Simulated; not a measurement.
Point defect: F interstitial in Si

Theory: DFT PBE, scalar-relativistic, plane waves, PAW. Settings: 420 eV cutoff, 5×4×4 k-mesh, Gaussian smearing of 0.02 eV, collinear spin in charge 0 alone.

Host crystal, relaxed:

```
Si
1.0
     3.85128    0.00000    0.00000
    -1.92564    3.33531    0.00000
     0.00000    0.00000    6.36502
Si
4
Direct
  0.33333 0.66667 0.06293
  0.66667 0.33333 0.56293
  0.33333 0.66667 0.43707
  0.66667 0.33333 0.93707
```

Supercell of 16 atoms, rows in host cell vectors: 0 0 1; 0 2 0; -2 -2 0. Atoms relax at the host's cell, keeping the symmetry that the supercell leaves at the site. The cell is small, so energies carry finite-size errors of tenths of an eV. The host's Kohn–Sham gap is 0.45 eV. Atoms are taken from and returned to the elements' standard states. Charged cells are corrected for image charges with the computed static dielectric tensor (mean 13.0) and aligned with the host's potential at far atoms (alignment terms reach 0.43 eV; the program doubts the alignment in some charges, where it is up to 0.43 eV). No band-filling term is added, and the Fermi level counts from the host's valence band top.

Starting moments were lost in some runs.

Defect: F interstitial at (0.000, 0.000, 0.250) of the host cell.

Q: What is the formation energy of the neutral defect?

A: -1.53 eV.

Q: Does the neutral defect carry a moment, and how do its surroundings relax?

A: It adds no moment. The nearest neighbours before are 6 Si at 2.52 Å; after relaxation the atoms near the site are 6 Si at 2.52 Å; the largest move is 0.02 Å.

Q: Charges +1, 0, -1 were computed. Which is stable where in the gap?

A: Among the charges computed the stable one is -1 at the valence band top and stays so across the gap. In charge +1, 0 the extra carrier would gain by moving to a band edge of the host, so it isn't bound in the gap. In charge +1, 0 the cell has partly filled bands: a level of the defect may be part filled, the carrier may sit in the host's bands, or levels may cross between the k points, so transitions that involve it are doubtful. Other sites of the defect weren't tried. Levels between neighbouring charges: (+1/0) -1.00 eV, (0/-1) -0.47 eV.

Timing: 6 of the runs behind this (inputs of 2 to 17 atoms) needed 1.4 to 27 s of wall time each (median 7.3 s), on 1 to 4 threads of Arm Neoverse V1 or Intel Xeon Platinum 8581C (Emerald Rapids), where recorded. Of these: PBE single point (16 atoms), 5.3 s on 4 threads; PBE relaxation (3 runs, 17 atoms), 9.2 to 27 s each on 4 threads. Launch command of the longest: `dft run input.yaml --threads 4 --pin off --max-ram 10240MiB --backend cpu --events-out ev --progress --plain --runs-dir out`. This isn't a like-for-like benchmark. Some machines were shared with other jobs. The program was a development build.
